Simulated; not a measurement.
## Strain and the gap of SO2 (Aea2)

A 6-atom cell of SO2 from a published structure, relaxed with r2SCAN+rVV10. The symmetry is Aea2 (No. 41, orthorhombic); conventional cell a = 5.855 Å, b = 5.790 Å, c = 5.991 Å, 16.92 Å³ an atom. Around S lie 2 O at 1.44 Å; around O lie 1 S at 1.44 Å.

The axes x, y and z are those of this cell:
```
CELL_PARAMETERS angstrom
5.85524 0.00000 0.00000
0.00000 2.89487 2.99546
0.00000 -2.89487 2.99546
ATOMIC_POSITIONS crystal
S 0.00000 0.99390 0.99390
S 0.50000 0.49390 0.49390
O 0.14384 0.27501 0.96709
O 0.85616 0.96709 0.27501
O 0.35616 0.77501 0.46709
O 0.64384 0.46709 0.77501
```

Unstrained: The PBE gap is indirect, 2.537 eV (Y to Γ), below the direct gap of 3.264 eV at Γ–Z (0.30 of the way from Γ). r2SCAN gives an indirect gap of 2.813 eV, from Y to Γ; the least direct gap is 3.574 eV at Γ–Σ₀ (0.34 of the way from Γ). The HSE06 gap is indirect, 4.083 eV (Y to Γ), below the direct gap of 4.873 eV at Γ. Meshes: PBE 4×6×6, r2SCAN 4×6×6, HSE06 4×4×4. Strains are changes of length per length. After each strain the atoms were relaxed again with r2SCAN+rVV10 within the symmetry that the strain leaves, so tilts or polar shifts that break it weren't tested; points keep the names that they have in the unstrained zone. No spin polarisation; the structure comes from an open crystallographic database, the properties from the calculation.

Changes of the least gap in eV (an overlap counts as a negative gap):
```
                            strain  volume change (%)  space group     PBE  r2SCAN   HSE06
 isotropic -4.56 % on every length              -13.1         Aea2  -0.368  -0.385  -0.425
biaxial -0.92 % in x and y, z held               -1.8         Aea2  -0.030  -0.033  -0.036
          uniaxial +4.59 % along x               +4.6         Aea2  +0.018  +0.023  +0.023
```

Isotropic -4.56 % on every length. HSE06: the gap goes from 4.083 to 3.658 eV (-0.425 eV). Stress change with PBE, compression positive: xx +3.58, yy +3.56, zz +3.21 GPa. For HSE06, dE_g/d ln V = 3.0 eV over this step.

Biaxial -0.92 % in x and y, z held. HSE06: the gap goes from 4.083 to 4.047 eV (-0.036 eV). Stress change with PBE, compression positive: xx +0.41, yy +0.41, zz +0.24 GPa.

Uniaxial +4.59 % along x, other directions held. HSE06: the gap goes from 4.083 to 4.106 eV (+0.023 eV). Stress change with PBE, compression positive: xx -0.95, yy -0.69, zz -0.55 GPa.

The meshes of the hybrids are coarse, so their gaps aren't converged to the digits shown.

Wall times with 6 atoms in the input: PBE single point (4 runs), 4.9 to 6.8 s each; r2SCAN single point (4 runs), 12 to 15 s each; HSE06 single point (4 runs), 1.9 to 2.5 min each. They ran on 4 threads of Arm Neoverse N1. Launch command: `dft run input.yaml --threads 4 --pin off --max-ram 4608MiB --backend cpu --events-out ev --progress --plain --runs-dir out`. This isn't a like-for-like benchmark. The hosts were shared with other jobs. The program was a development build.
